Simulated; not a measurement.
Band structure of LiHO

```
Li H O
1.0
     3.54600    0.00000    0.00000
     0.00000    3.54600    0.00000
     0.00000    0.00000    4.33400
Li H O
2 2 2
Cartesian
  0.0000 0.0000 0.0000
  1.7730 1.7730 0.0000
  0.0000 1.7730 1.7648
  1.7730 0.0000 2.5692
  0.0000 1.7730 0.8412
  1.7730 0.0000 3.4928
```

Atoms are numbered in the order listed.

The cell comes from COD entry 9008958, which wasn't checked; take it as a given geometry.

Level of theory: DFT, PBE, all-electron LAPW, scalar-relativistic.

The runs use a Γ-centred 7×7×6 k mesh, Fermi–Dirac smearing of 0.02 eV, basis error target 0.5 meV/atom, no spin polarisation.

Points in fractions of the reciprocal vectors of this cell: Γ (0, 0, 0), X (0, 0.5, 0), M (0.5, 0.5, 0), Z (0, 0, 0.5), R (0, 0.5, 0.5), A (0.5, 0.5, 0.5). The path joins them by straight lines in the order Γ–X–M–Γ–Z–R–A–Z–X; legs that retrace an earlier one aren't tabulated. Energies are in eV from the top of the valence band.

Task: List the levels at X between -14 and 8 eV.

Result: -4.45 (×2), -1.31 (×2), -0.63 (×2), 7.29 (×2).

Task: List the levels at M between -14 and 8 eV.

Result: -4.51 (×2), -1.61 (×2), -0.40 (×2), 6.85 (×2).

Task: List the levels at A between -14 and 8 eV.

Result: -4.75 (×2), -1.14 (×2), -0.96 (×2).

Task: What is the band gap?

Result: 4.30 eV, direct at Γ.

The run behind this (6 atoms in its input) took 54 s on 2 threads (processor not recorded). The program was a development build.
